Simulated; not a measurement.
A plane-wave DFT run (scalar-relativistic PAW potentials unless the input names others): input and command.

```yaml
crystal:
  lattice:
    - [0.0, 3.244671527, 3.244671527]
    - [3.244671527, 0.0, 3.244671527]
    - [3.244671527, 3.244671527, 0.0]
  atoms:
    - { symbol: Cd, position: [0.0, 0.0, 0.0] }
    - { symbol: Te, position: [0.75, 0.75, 0.7581723232] }
basis:
  ecutwfc: 420
kpoints:
  mp_grid: { grid: [8, 8, 8] }
hamiltonian:
  xc: pbesol
scf:
  occupations: { method: gaussian, width: 0.05 }
  max_iter: 50
output:
  forces: true
  eigenvalues: true
  stress: true
accuracy: [1, 2]
```

```bash
dft run input.yaml --threads 1 --pin off --max-ram 2560MiB --backend cpu --events-out ev --progress --plain --runs-dir out
```

**Question.** Will this input run?

**Answer.** The program refuses it, because of a value of the wrong type (accuracy: not typed → [1, 2]). Without that key it is accepted.

Abridged log:
```
Error: YAML parse error: error: line 22 column 11: expected string scalar
  --> <input>:22:11
   |
20 |   eigenvalues: true
21 |   stress: true
22 | accuracy: [1, 2]
   |           ^ expected string scalar
```